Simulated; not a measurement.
Calculated ⁷⁹Br nuclear quadrupole resonance for RbSn2Br5

Cell: a computed structure from the Materials Project (it need not be an observed phase), taken as it stands.

Space group I4/mcm (No. 140); a = 8.4724, c = 15.0957 Å.

| site | Wyckoff | site symmetry | x | y | z |
| --- | --- | --- | --- | --- | --- |
| Rb | 4a | 422 | 0.0000 | 0.0000 | 0.2500 |
| Sn | 8h | m.2m | 0.3185 | 0.1815 | 0.0000 |
| Br7 | 16l | ..m | 0.1631 | 0.3369 | 0.1328 |
| Br14 | 4c | 4/m.. | 0.0000 | 0.0000 | 0.0000 |

One atom of each set is listed; the run and its k-mesh use a cell of 16 atoms with edges of 9.64, 9.64, 9.64 Å.

Computed with an electronic-structure code: DFT, PBE, plane waves and PAW, scalar-relativistic, 420 eV cutoff, Γ-centred 5×5×5 k-points, Fermi–Dirac smearing 0.02 eV.

⁷⁹Br: I = 3/2, Q = 308.7 mb (year-2017 value). Static lattice, zero field.

Task: Predict the zero-field ⁷⁹Br lines of each site.

Result: For I = 3/2 there is one line, ν = (|C_Q|/2)(1 + η²/3)^½.

| site | atoms | V_zz (10²¹ V/m²) | C_Q (MHz) | η | line frequencies (MHz) |
| --- | --- | --- | --- | --- | --- |
| Br7 | 8 | 18.95 | 141 | 0.07 | 70.8 |
| Br14 | 2 | -21.7 | -162 | 0.00 | 81.0 |

Task: And for Br-81 (I = 3/2, Q = 257.9 mb) on Br14?

Result: C_Q scales with Q to -135 MHz, with lines at 67.7 MHz.

An axis of threefold or higher order runs through Br14, so V_zz lies along it and η is zero. At Br7 V_zz points along its bond to Sn (within 3°).

Without spin–orbit coupling (the program notes it for Sn) the gradients can shift by some per cent, and by up to a factor of two, as the program warns.

Timing: the run behind this (16 atoms in its input) took 1.8 min of wall time on one thread of Arm Neoverse V1. The command was `dft run input.yaml --threads 1 --pin off --max-ram 2560MiB --backend cpu --events-out ev --progress --plain --runs-dir out`. The host was shared, and the program was a development build.
